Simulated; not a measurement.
Runs of the program on GaAs. The structure is hexagonal, space group P6_3mc (No. 186). The conventional cell has a = 3.994 Å, b = 3.994 Å, c = 6.586 Å, α = 90.00°, β = 90.00°, γ = 120.00°. As (site symmetry 3m) is surrounded by 4 Ga at 2.45 to 2.46 Å. Around Ga (site symmetry 3m) lie 4 As at 2.45 to 2.46 Å. Measurements of this composition are mostly on another form, of space group No. 216.

```tsv
task	level	spin	k mesh	cutoff (eV)	smearing	points for each segment of the path	gap on the mesh (eV)	pressure (GPa)	largest force (eV/Å)
single point	PBE	off	8 × 8 × 4	420	gaussian 0.013 eV	-	0.47	2.7	0.01
band structure	r2SCAN	SOC, no magnetisation	6 × 6 × 3	500	fermi-dirac 0.05 eV	14	(a)	0.0	0.01
single point	PBE	off	8 × 8 × 4	420	gaussian 0.014 eV	-	0.47	2.7	0.01
single point	PBE	off	8 × 8 × 4	420	gaussian 0.015 eV	-	0.47	2.7	0.01
```

Alike in all rows: potentials or basis built-in PAW; cell as given.

Estimate the missing entries.

(a) 0.86.

Caveats: the PAW data sets come from PBE, with cores solved anew for the run's functional, which leaves a small shift of forces and pressure (some runs).

A k mesh can miss the band edges, and rows without SOC leave out spin-orbit coupling on As, Ga.

Wall times with 4 atoms in the input: PBE single point (3 runs), 2.3 to 2.9 s each; r2SCAN band structure with spin-orbit coupling, 90 s. They ran on 2 threads of Intel Xeon Platinum 8488C (Sapphire Rapids). This isn't a like-for-like benchmark. The hosts were shared, and the program was a development build.
